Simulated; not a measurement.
TaSe2:

```
Ta Se
1.0
     1.73590    1.00222    6.73927
    -1.73590    1.00222    6.73927
     0.00000   -2.00445    6.73927
Ta Se
1 2
Direct
  0.99994 0.99994 0.99994
  0.58417 0.58417 0.58417
  0.74889 0.74889 0.74889
```

Measurements of this composition are mostly on another form, of space group No. 194.

Program: an electronic-structure code. Alike in all runs: task single point; potentials or basis built-in PAW; no spin polarisation; cell as given; k mesh 5 × 5 × 5; smearing fermi-dirac 0.05 eV; the mesh is coarse, so values aren't converged.

Order these runs on this cell by their pressure, lowest first.
A. level r2SCAN50; cutoff (eV) 500
B. level r2SCANh; cutoff (eV) 500
C. level B3LYP; cutoff (eV) 420

A (-4.6 GPa), B (-1.6 GPa), C (2.6 GPa).

Caveats: all runs use coarse meshes; the PAW data sets come from PBE, with cores solved anew for the run's functional, which leaves a small shift of forces and pressure; the thresholds are loose for stress.

Timing: 3 timed runs behind this (inputs of 3 atoms) took 39 s to 3.3 min of wall time each, on 2 threads of AMD EPYC 7R13 (Zen 3) or Intel Xeon Platinum 8259CL (Skylake/Cascade Lake), plus one NVIDIA H100 GPU for 2 of the runs. The hosts were shared with other jobs. The program was a development build.
